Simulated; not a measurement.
## ZnCr2Se4: a ladder of calculations

Cell of run 1: an entry of the Crystallography Open Database (COD).

Space group Fd-3m:1 (No. 227); a = 10.4400 Å.

```csv
site,Wyckoff,site symmetry,x,y,z
Zn,8a,-43m,0.5000,0.5000,0.0000
Cr,16d,.-3m,0.1250,0.1250,0.6250
Se,32e,.3m,0.8849,0.8849,0.3849
```

One atom of each set is listed; the run and its k-mesh use a cell of 14 atoms with edges of 7.38, 7.38, 7.38 Å.

Relaxed positions (PBE, cell held):

Zn (0.5000, 0.5000, 0.0000)
Cr (0.1250, 0.1250, 0.6250)
Se (0.8849, 0.8849, 0.3849)

All runs are DFT with the program (plane waves and PAW, scalar-relativistic unless spin–orbit coupling is named, Γ-centred meshes, Fermi–Dirac smearing where given) in this cell. Start moments of run 1 as typed (μB): 3 on each Cr, none on the rest.

Run 1: PBE, parallel start moments, atoms as given; 420 eV, 8×8×8 k-points, smearing 0.05 eV.
Run 2: r2SCAN, parallel start moments, at the relaxed atoms; 500 eV, 8×8×8 k-points, smearing 0.05 eV.
Run 3: LDA, parallel start moments, at the relaxed atoms; 420 eV, 8×8×8 k-points, smearing 0.05 eV.

```csv
run,Cr V_zz (η),Se V_zz (η),absolute moment (μB)
1,-1.08 (0.00),7.53 (0.00),13.4
2,?,?,?
3,-1.08 (0.00),7.56 (0.00),13.2
```

V_zz in 10²¹ V/m²; 2 of the 3 sets of like atoms are followed.

(1) Estimate the row of run 2.

Answers

(1) Cr: -0.92 (0.00); Se: 7.20 (0.00); absolute moment (μB): 14.0. It lies nearest to run 1, from whose tensors on these sites it differs by 0.33 at most (largest principal value of the difference, on Se).

Semilocal functionals can leave a metal where correlation in the d or f shell opens a gap in the real compound, and that would change the values at and beside Cr. The magnetic order is the one that the run reached from its start moments, not necessarily the measured one. For runs 1, 2, 3: All moments are parallel here, as the start or the cell imposes; many such compounds order antiparallel, where fields and spin densities carried over to other atoms largely cancel. In run 2 the program didn't check the stability of the electronic state in full, so a lower one may lie near. In runs 1, 3 there is no gap above 0.1 eV, so the gradients can move by 10 % or more with the k-mesh.

Run times: 3 timed runs behind this (inputs of 14 atoms) needed 63 s to 2.4 min of wall time each, on 4 threads of AMD EPYC 7R43 (Zen 3). Launch command: `dft run input.yaml --threads 4 --pin off --max-ram 10240MiB --backend cpu --events-out ev --progress --plain --runs-dir out`. The hosts were shared with other jobs. The program was a development build.
